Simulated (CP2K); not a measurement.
Runs of CP2K 2026.2 on TiSe2. It takes space group P-3m1 (No. 164, trigonal). Conventional cell: a = 3.536 Å, b = 3.536 Å, c = 6.004 Å, α = 90.00°, β = 90.00°, γ = 120.00°. Around Se (site symmetry 3m) lie 3 Ti at 2.55 Å. Ti (site symmetry -3m) has 6 Se at 2.55 Å as nearest neighbours. 

```tsv
level	U	PLUS_U_METHOD	gap on the mesh (eV)	largest force (eV/Å)
LDA+U	Ti d U = 6.0 eV	MULLIKEN	none	0.34
LDA	-	-	none	(a)
LDA+U	Ti d U = 2.0 eV	MULLIKEN	none	0.26
LDA+U	Ti d U = 4.0 eV	MULLIKEN	none	0.29
LDA+U	Ti d U = 8.0 eV	MULLIKEN	(b)	0.38
```

Alike in all rows: task projected density of states; potentials or basis GTH_POTENTIALS Se GTH-PADE-q6, Ti GTH-PADE-q12; DZVP-MOLOPT-SR-GTH basis; no spin polarisation; cell as given; k mesh 7 × 7 × 4; smearing fermi-dirac 0.05 eV.

Question: Fill in the values left out.

Answer: (a) 0.27; (b) 0.09.

Caveats: the basis of atomic orbitals isn't converged, which shifts pressures, moduli and gaps; this program's U acts on Mulliken populations of all basis functions of the shell, so it isn't the U of plane-wave codes (some runs); energies scatter by some meV and the pressure isn't listed (some runs); U without spin polarisation on a metal has little footing (some runs); an odd mesh through Γ misses points on the zone boundary, where band edges often lie (some runs).

A k mesh can miss the band edges, and the runs leave out spin-orbit coupling on Se.

A gap of «none» marks a metal or a gap under the smearing width.

Timing: 5 timed runs behind this (inputs of 3 atoms) took 16 to 26 s of wall time each (median 24 s), on one thread of Arm Neoverse V2. Launch command: `OMP_NUM_THREADS=1 cp2k.psmp -i tise2_pdos.inp -o tise2_pdos.out`. The hosts were shared, so the times are rough.
